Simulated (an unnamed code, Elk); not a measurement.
## Density of states of ZrB

Space group Fm-3m (No. 225). a = 4.650 Å, b = 4.650 Å, c = 4.650 Å, α = 90.00°, β = 90.00°, γ = 90.00°
| atom | site | symmetry | x | y | z |
| --- | --- | --- | --- | --- | --- |
| Zr | 4a | m-3m | 0.0000 | 0.0000 | 0.0000 |
| B | 4b | m-3m | 0.5000 | 0.0000 | 0.0000 |

The runs use the primitive cell with vectors (0.000, 2.325, 2.325), (2.325, 0.000, 2.325), (2.325, 2.325, 0.000) Å, to which the k mesh refers.

It takes space group Fm-3m (No. 225, cubic). The conventional cell has a = 4.650 Å, b = 4.650 Å, c = 4.650 Å, α = 90.00°, β = 90.00°, γ = 90.00°. Around Zr (site symmetry m-3m) lie 6 B at 2.33 Å. B (site symmetry m-3m) has 6 Zr at 2.33 Å as nearest neighbours.

The cell comes from COD entry 9008776, which wasn't checked; take it as a given geometry.

Spin polarisation is left out, and whether a magnetic state lies lower isn't shown here.

The calculation used DFT, PBE, all-electron APW+lo, Dirac cores, scalar-relativistic bands (Elk 11.2.3 with local patches).

Sampling and basis: a Γ-centred 11×11×11 k mesh, Fermi–Dirac smearing of 0.0544 eV, R·Kmax = 8 on the mean sphere radius, lmax = 10, no spin polarisation; the unnamed code's LAPW agrees with Elk's plain run of this crystal in finding no gap (where the two part, Elk's levels and gaps are left out).

(1) Which of the resolved shells contributes most within 0.3 eV of the Fermi level?

(2) Where is the centre of the filled Zr d states between -15 eV and the top of the filled states?

(3) Tabulate the density of states.

Results:

(1) Zr d, with 33 % of all states there; B p follows with 22 %.

(2) -1.74 eV from the Fermi level.

(3) States per eV and cell, averaged over 0.6 eV, from -8.4 to 6.4 eV, with energies (bin centres) from the Fermi level; empty bins are left out. The partial columns, the largest 5 alone, are parts inside the muffin-tin spheres by angular momentum, or the part between the spheres (interstitial), summed over atoms of an element.
```csv
E (eV),total,interstitial,Zr d,B p,B s,Zr p
-8.2,0.03,0.01,0.00,0.00,0.01,0.00
-7.6,0.10,0.06,0.00,0.00,0.03,0.00
-7.1,0.18,0.10,0.00,0.00,0.05,0.01
-6.5,0.43,0.22,0.03,0.00,0.13,0.02
-5.9,0.93,0.44,0.11,0.01,0.29,0.04
-5.3,1.12,0.51,0.14,0.02,0.36,0.06
-4.8,0.58,0.27,0.07,0.01,0.18,0.04
-4.2,0.08,0.04,0.01,0.01,0.02,0.01
-3.6,0.14,0.07,0.02,0.02,0.02,0.01
-3.0,0.54,0.28,0.10,0.08,0.03,0.02
-2.4,0.91,0.46,0.19,0.16,0.03,0.03
-1.9,0.96,0.48,0.21,0.17,0.02,0.04
-1.3,1.80,0.85,0.51,0.31,0.02,0.08
-0.7,3.26,1.50,0.93,0.62,0.02,0.17
-0.1,1.34,0.56,0.43,0.29,0.01,0.04
0.5,0.73,0.30,0.24,0.16,0.00,0.02
1.0,0.48,0.19,0.15,0.11,0.00,0.01
1.6,0.25,0.10,0.08,0.06,0.00,0.01
2.2,0.41,0.16,0.15,0.07,0.00,0.01
2.8,0.66,0.26,0.24,0.12,0.00,0.02
3.3,0.73,0.27,0.32,0.10,0.01,0.01
3.9,0.82,0.28,0.41,0.09,0.01,0.01
4.5,1.08,0.34,0.57,0.11,0.01,0.01
5.1,0.88,0.24,0.51,0.08,0.01,0.01
5.7,1.88,0.45,1.21,0.15,0.02,0.01
6.2,1.33,0.31,0.83,0.13,0.01,0.01
```

Wall time with 2 atoms in the input: unnamed code, 20 s, on one thread (processor not recorded). The unnamed code was a development build.
